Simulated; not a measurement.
Crystal: ZnGeAs2.

```
CELL_PARAMETERS angstrom
4.04554 0.00000 0.00000
0.00000 4.04554 0.00000
0.00000 0.00000 5.75165
ATOMIC_POSITIONS crystal
As 0.00000 0.50000 0.24250
As 0.50000 0.00000 0.75750
Ge 0.00000 0.00000 0.50000
Zn 0.50000 0.50000 0.00000
```

Measurements of this composition are mostly on another form, of space group No. 122.

```yaml
Program: an electronic-structure code
Task: relaxation of cell and atoms
Functional: PBEsol
Potentials_or_basis: built-in PAW
Cutoff: "420 eV (not typed: the program's choice for these potentials)"
k_mesh: 7 × 7 × 5
Occupations: fermi-dirac, width 0.05 eV
Spin: no spin polarisation
```

At the start: volume 23.53 Å³/atom.

**Question.** Where does the relaxation end?

**Answer.** It ends after 5 steps and the volume is 22.38 Å³/atom (-4.9 %); space group P-4m2 (No. 115, to 0.05 Å).

Step by step:
| step | energy change (eV) | largest force (eV/Å) | volume (Å³) |
| --- | --- | --- | --- |
| 1 | 0.0000 | 0.0388 | 94.13 |
| 2 | -0.0449 | 0.0784 | 90.22 |
| 3 | -0.0464 | 0.0357 | 89.46 |
| 4 | -0.0466 | 0.0047 | 89.53 |
| 5 | -0.0456 | 0.0045 | 89.53 |

Final structure:
```yaml
crystal:
  lattice:
    - [3.98149, 0.00000, 0.00000]
    - [0.00000, 3.98149, 0.00000]
    - [0.00000, 0.00000, 5.64759]
  atoms:
    - { symbol: As, position: [0.00000, 0.50000, 0.24137] }
    - { symbol: As, position: [0.50000, 0.00000, 0.75863] }
    - { symbol: Ge, position: [0.00000, 0.00000, 0.50000] }
    - { symbol: Zn, position: [0.50000, 0.50000, 0.00000] }
```

Caveat: the plane-wave basis is chosen anew once the cell has moved, so the energies of steps on either side of that aren't comparable; the PAW data sets come from PBE, with cores solved anew for the run's functional, which leaves a small shift of forces and pressure.

Cost: the PBEsol cell relaxation behind this (4 atoms in its input) took 30 s on 2 threads of Arm Neoverse V2, with a peak memory of 0.41 GiB. The command was `dft run input.yaml --threads 2 --pin off --max-ram 5632MiB --backend cpu --events-out ev --progress --plain --runs-dir out`. The host was shared, and the program was a development build.
